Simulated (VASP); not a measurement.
Crystal: Mg3Sb2.

```
CELL_PARAMETERS angstrom
4.58200 0.00000 0.00000
-2.29100 3.96813 0.00000
0.00000 0.00000 7.24400
ATOMIC_POSITIONS crystal
Sb 0.66667 0.33333 0.76500
Sb 0.33333 0.66667 0.23500
Mg 0.00000 0.00000 0.00000
Mg 0.66667 0.33333 0.37000
Mg 0.33333 0.66667 0.63000
```

```yaml
Program: VASP 6.6.1
Task: relaxation of cell and atoms
Functional: revPBE
Dispersion: D4
Potentials_or_basis: VASP PAW PBE potentials, release 64 (Sb, Mg)
Cutoff: 600 eV
k_mesh: 7 × 7 × 4
Occupations: fermi-dirac, width 0.05 eV
Spin: no spin polarisation
```

At the start: pressure -1.0 GPa; volume 26.34 Å³/atom.

Where does the relaxation end?

Over 6 steps the energy falls by 12.8 meV/atom and the volume is 25.45 Å³/atom (-3.4 %); space group P-3m1 (No. 164, to 0.05 Å).

The path:
```csv
step,energy change (eV),largest force (eV/Å),pressure (GPa),volume (Å³)
1,0.0000,0.5251,-1.02,131.71
2,-0.0379,0.3996,-0.09,128.52
3,-0.0463,0.3080,0.67,126.27
4,-0.0609,0.1020,0.11,127.21
5,-0.0627,0.0411,-0.16,127.71
6,-0.0641,0.0170,-0.01,127.23
```

Final structure:
```xyz
5
Lattice="4.5316 0.0000 0.0000 -2.2658 3.9245 0.0000 0.0000 0.0000 7.1543" Properties=species:S:1:pos:R:3 pbc="T T T"
Sb    2.2658    1.3082    5.5610
Sb    0.0000    2.6163    1.5932
Mg    4.5316    0.0000    0.0000
Mg    2.2658    1.3082    2.6303
Mg    0.0000    2.6163    4.5240
```

Caveat: the PAW data sets were made with another functional, which shifts forces and pressure a little.

Run time: the revPBE+D4 cell relaxation behind this (5 atoms in its input) needed 2.5 min (wall time) on one MPI rank of Intel Xeon Platinum 8559C (Emerald Rapids). The command was `mpirun -np 1 vasp_std > vasp.out`. The host was shared with other jobs, which can slow a run.
